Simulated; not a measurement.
HfMo2O8: do the settings matter for the field gradients?

This input was run with an electronic-structure code:

```yaml
crystal:
  lattice:
    - [5.737713, -4.045052, 0.0]
    - [5.737713, 4.045052, 0.0]
    - [-4.040104, 0.0, 6.38879]
  atoms:
    - { symbol: Hf, position: [0.020498, 0.979502, 0.25] }
    - { symbol: Hf, position: [0.979502, 0.020498, 0.75] }
    - { symbol: Mo, position: [0.937613, 0.49309, 0.258201] }
    - { symbol: Mo, position: [0.49309, 0.937613, 0.758201] }
    - { symbol: Mo, position: [0.062387, 0.50691, 0.741799] }
    - { symbol: Mo, position: [0.50691, 0.062387, 0.241799] }
    - { symbol: O, position: [0.947485, 0.344677, 0.787798] }
    - { symbol: O, position: [0.995997, 0.313671, 0.437736] }
    - { symbol: O, position: [0.344677, 0.947485, 0.287798] }
    - { symbol: O, position: [0.583949, 0.666723, 0.665389] }
    - { symbol: O, position: [0.204037, 0.980158, 0.577712] }
    - { symbol: O, position: [0.655323, 0.052515, 0.712202] }
    - { symbol: O, position: [0.795963, 0.019842, 0.422288] }
    - { symbol: O, position: [0.019842, 0.795963, 0.922288] }
    - { symbol: O, position: [0.666723, 0.583949, 0.165389] }
    - { symbol: O, position: [0.052515, 0.655323, 0.212202] }
    - { symbol: O, position: [0.980158, 0.204037, 0.077712] }
    - { symbol: O, position: [0.686329, 0.004003, 0.062264] }
    - { symbol: O, position: [0.004003, 0.686329, 0.562264] }
    - { symbol: O, position: [0.333277, 0.416051, 0.834611] }
    - { symbol: O, position: [0.416051, 0.333277, 0.334611] }
    - { symbol: O, position: [0.313671, 0.995997, 0.937736] }
kpoints:
  mp_grid: { grid: [4, 4, 3] }
scf:
  occupations: { method: fermi_dirac, width: 0.02 }
hamiltonian:
  xc: revpbe
  pseudopotentials: { kind: paw }
output:
  forces: true
  stress: true
  populations: true
  efg:
    quadrupole_moments_barn: { Hf: 3.365, Mo: -0.022, O: -0.02558 }
    contact_densities: true
```

```sh
dft run input.yaml --threads 1 --pin off --max-ram 2560MiB --backend cpu --events-out ev --progress --plain --runs-dir out
```

It converged. Of its output the block on the nuclei alone is shown, without the SCF iterations, energies, forces and stress (one atom of each set):

```
--- PAW observables at the nuclei: V_zz in 10²¹ V/m², potentials from the cell's mean, atoms counted from 1 ---
  atom   1  Hf V_zz =   +10.803433   η = 0.4568   by run symmetry: allowed   C_q = +879.0250 MHz
            electrostatic potential = -14172.422356 V   contact ρ = 7532662.960350 e/Å³
  atom   3  Mo V_zz =   -13.347756   η = 0.6130   by run symmetry: allowed   C_q = +7.1004 MHz
            electrostatic potential = -6346.696778 V   contact ρ = 595550.986578 e/Å³
  atom   7  O  V_zz =    -4.568806   η = 0.2417   by run symmetry: allowed   C_q = +2.8259 MHz
            electrostatic potential = -623.166212 V   contact ρ = 2161.898359 e/Å³
  atom   8  O  V_zz =    -4.234738   η = 0.6560   by run symmetry: allowed   C_q = +2.6193 MHz
            electrostatic potential = -623.156053 V   contact ρ = 2160.315021 e/Å³
  atom  10  O  V_zz =    +1.665713   η = 0.7865   by run symmetry: allowed   C_q = -1.0303 MHz
            electrostatic potential = -622.964633 V   contact ρ = 2165.339932 e/Å³
  atom  11  O  V_zz =    +4.767345   η = 0.9559   by run symmetry: allowed   C_q = -2.9487 MHz
            electrostatic potential = -623.329731 V   contact ρ = 2160.859470 e/Å³
```

(1) Can these gradients be trusted, and how do they compare with a run on standard settings?

Results:

(1) As results of these settings, within the limits told below. Against the standard input the change is `hamiltonian.xc`: pbe → revpbe. A site carries the number of its first atom; V_zz in 10²¹ V/m².

```json
{"site": "Hf", "atom": "1", "V_zz standard": "10.98", "η standard": "0.45", "V_zz here": "10.80", "η here": "0.46"}
{"site": "Mo", "atom": "3", "V_zz standard": "-13.26", "η standard": "0.59", "V_zz here": "-13.35", "η here": "0.61"}
{"site": "O7", "atom": "7", "V_zz standard": "-4.45", "η standard": "0.22", "V_zz here": "-4.57", "η here": "0.24"}
{"site": "O8", "atom": "8", "V_zz standard": "-4.07", "η standard": "0.68", "V_zz here": "-4.23", "η here": "0.66"}
{"site": "O10", "atom": "10", "V_zz standard": "1.71", "η standard": "0.66", "V_zz here": "1.67", "η here": "0.79"}
{"site": "O11", "atom": "11", "V_zz standard": "4.63", "η standard": "0.97", "V_zz here": "4.77", "η here": "0.96"}
```

The largest change of V_zz is on Hf, from 10.98 to 10.80. In per cent, |V_zz| changes by -2 on Hf, +1 on Mo, -2 to +4 on O (all sites that start above 0.5). SCF iterations: 10 and 10.

On the reference run: The largest force is 1.1 eV/Å, so the atoms aren't at the calculated equilibrium and relaxing them would move these values. Without spin–orbit coupling the gradients at and beside Hf can be off by some per cent, at some sites by more.

Timing: of two timed runs behind this (inputs of 22 atoms), the shorter took 60 s of wall time and the longer 68 s, on one thread of Arm Neoverse V2. The hosts were shared, so the times are rough. The program was a development build.
